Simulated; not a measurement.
Cell and atoms are relaxed with the symmetry kept. Start:

```cif
data_structure
_symmetry_space_group_name_H-M 'I4/mmm'
_symmetry_Int_Tables_number 139
_cell_length_a 4.0190
_cell_length_b 4.0190
_cell_length_c 13.2280
_cell_angle_alpha 90.000
_cell_angle_beta 90.000
_cell_angle_gamma 90.000
_cell_volume 213.66
loop_
_atom_site_label
_atom_site_type_symbol
_atom_site_symmetry_multiplicity
_atom_site_Wyckoff_symbol
_atom_site_fract_x
_atom_site_fract_y
_atom_site_fract_z
_atom_site_occupancy
Ba1 Ba 2 a 0.00000 0.00000 0.00000 1
Zn1 Zn 4 d 0.00000 0.50000 0.25000 1
P1 P 4 e 0.00000 0.00000 0.36070 1
```

The calculation used an electronic-structure code, DFT PBE, scalar-relativistic, plane waves, PAW.

Settings: cutoff 420 eV, Γ-centred mesh 12×12×12 on the computed 5-atom cell, Gaussian smearing of 0.10 eV; no spin polarisation.

Q: What does it relax to?

A: The volume rises by 0.15 Å³/atom to 21.52 Å³/atom, and the energy falls by 0.2 meV/atom. Final structure:
```
CELL_PARAMETERS angstrom
-2.01443 2.01443 6.62889
2.01443 -2.01443 6.62889
2.01443 2.01443 -6.62889
ATOMIC_POSITIONS crystal
Ba 0.00000 0.00000 0.00000
Zn 0.75000 0.25000 0.50000
Zn 0.25000 0.75000 0.50000
P 0.36042 0.36042 0.00000
P 0.63958 0.63958 0.00000
```

Course of the relaxation (steps run on the plane waves of an earlier cell, and the basis is chosen afresh near the end, so energy and pressure can step there; trial steps that raised the energy were taken back; energies are free energies):

```
step E − E_final (meV/atom) largest force component (eV/Å) P (GPa) V (Å³/atom)
   1                     0.2                           0.003     0.39        21.37
   2                     0.1                           0.034     0.01        21.53
   3                     0.0                           0.003    -0.01        21.52
   4                     0.0                           0.003    -0.01        21.52
```

Time and hardware: a run of the PBE cell relaxation behind this (5 atoms in its input) took 3.1 min (wall time) on one thread of Intel Xeon Platinum 8259CL (Skylake/Cascade Lake). The command was `dft run input.yaml --threads 1 --pin off --max-ram 2560MiB --backend cpu --events-out ev --progress --plain --runs-dir out`. The host was shared, so the time is rough. The program was a development build.
